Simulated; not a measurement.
The calculation used DFT PBE, scalar-relativistic, plane waves, PAW. All cells share a 420 eV cutoff and Γ-centred k meshes spaced about 0.3 Å⁻¹ or finer (0.25 for metals, 2π included). No spin polarisation.

All energies are static (0 K, no zero-point motion).

Two forms of Ba₂ZnP₂ were relaxed alike.

A.

```
CELL_PARAMETERS angstrom
4.37322 0.00000 0.00000
-2.18661 3.78732 0.00000
0.00000 0.00000 9.52910
ATOMIC_POSITIONS crystal
Ba 0.00000 0.00000 0.00497
Ba 0.66667 0.33333 0.62931
Zn 0.33333 0.66667 0.28617
P 0.66667 0.33333 0.27066
P 0.33333 0.66667 0.80890
```

B.

```
CELL_PARAMETERS angstrom
8.04258 0.00000 0.00000
0.00000 8.04258 0.00000
0.00000 0.00000 4.48538
ATOMIC_POSITIONS crystal
Ba 0.18758 0.68758 0.50000
Ba 0.81242 0.31242 0.50000
Ba 0.31242 0.18758 0.50000
Ba 0.68758 0.81242 0.50000
Zn 0.50000 0.50000 0.00000
Zn 0.00000 0.00000 0.00000
P 0.40273 0.90273 0.00000
P 0.59727 0.09727 0.00000
P 0.09727 0.40273 0.00000
P 0.90273 0.59727 0.00000
```

Question: Which would you expect to be lower, and how large is the difference?

Answer: A is lower, by 41 meV/atom. A has space group P3m1 (No. 156), 31.6 Å³/atom and no gap on its mesh; B has space group P4/mbm (No. 127), 29.0 Å³/atom and no gap. Counting P atoms around Ba and Zn (those within 1.25 times the shortest such distance or 1.15 times the sum of covalent radii; a plus sign parts nearer from farther groups; the shortest distance is added where it is long for a bond; a slash parts the counts of unlike sites), A has Ba 3+1/3+3, Zn 3 and B has Ba 6, Zn 4 from 3.3 Å. B holds P–P pairs (shortest 2.21 Å); in A the shortest P–P distance is 4.37 Å. The lower one is the more open, so pressure narrows the difference. Both come from trial cells of a structure search. A cell as deposited in COD, relaxed alike to Ibam, lies 157 meV/atom below the lower of the two.

The zero gap of P3m1 may come from the functional, which often closes small gaps, or the cell may be a true semimetal. Cells relaxed within their symmetry can be saddle points.

Cost: 3 of the runs behind this (PBE cell relaxation; inputs of 5 to 10 atoms) took 2.4 to 4.3 min of wall time each, on one thread of Arm Neoverse V2. Launch command: `dft run input.yaml --threads 1 --pin off --max-ram 2560MiB --backend cpu --events-out ev --progress --plain --runs-dir out`. The hosts were shared, so the times are rough. The program was a development build.
